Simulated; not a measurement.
A crystal relaxed with r2SCAN+rVV10 has space group P3m1 (No. 156) and a = 3.205 Å, c = 12.596 Å.

```json
{"atom": "Mo", "site": "1b", "x": "0.3333", "y": "0.6667", "z": "0.7473"}
{"atom": "Mo", "site": "1a", "x": "0.0000", "y": "0.0000", "z": "0.2573"}
{"atom": "Xx", "site": "1b", "x": "0.3333", "y": "0.6667", "z": "0.1221"}
{"atom": "S", "site": "1a", "x": "0.0000", "y": "0.0000", "z": "0.8699"}
{"atom": "S", "site": "1a", "x": "0.0000", "y": "0.0000", "z": "0.6245"}
{"atom": "S", "site": "1b", "x": "0.3333", "y": "0.6667", "z": "0.3790"}
```

r2SCAN gives an indirect gap of 0.81 eV, from Γ to K; the least direct gap is 1.32 eV at K. HSE06 gives an indirect gap of 1.17 eV, from Γ to K; the least direct gap is 1.63 eV at K. With PBE the valence top lies at Γ and the conduction bottom at K, 0.75 eV higher; the smallest vertical gap, at K, is 1.22 eV. Meshes: r2SCAN 12×12×2, HSE06 6×6×2, PBE 12×12×2. r2SCAN's ε∞ is 15.1 along x and y, 6.0 along z.

Problem. Which element is Xx?
A. Te
B. O
C. Se

Solution. C. Xx is Se: a 6-atom cell of Mo2SeS3 (P3m1) from a materials database. Mo has 6 S at 2.41 Å; Mo has 3 S at 2.40 Å and 3 Se at 2.52 Å; Se has 3 Mo at 2.52 Å; S has 3 Mo at 2.41 Å; S has 3 Mo at 2.40 Å.

Calculated for a static, non-magnetic cell.

Spin-orbit coupling is left out.

The meshes of the hybrids are coarse, so their gaps aren't converged to the digits shown.

Timing: 8 timed runs behind this (inputs of 6 atoms) needed 5.8 s to 3.4 min of wall time each (median 59 s), on 4 threads of Arm Neoverse V1. Among them: PBE band structure, 9.2 s; r2SCAN single point, 12 s; HSE06 single point, 83 s; r2SCAN+rVV10 relaxation, 1.7 min. The times give a sense of scale, and aren't a controlled comparison. The hosts were shared with other jobs. The program was a development build.
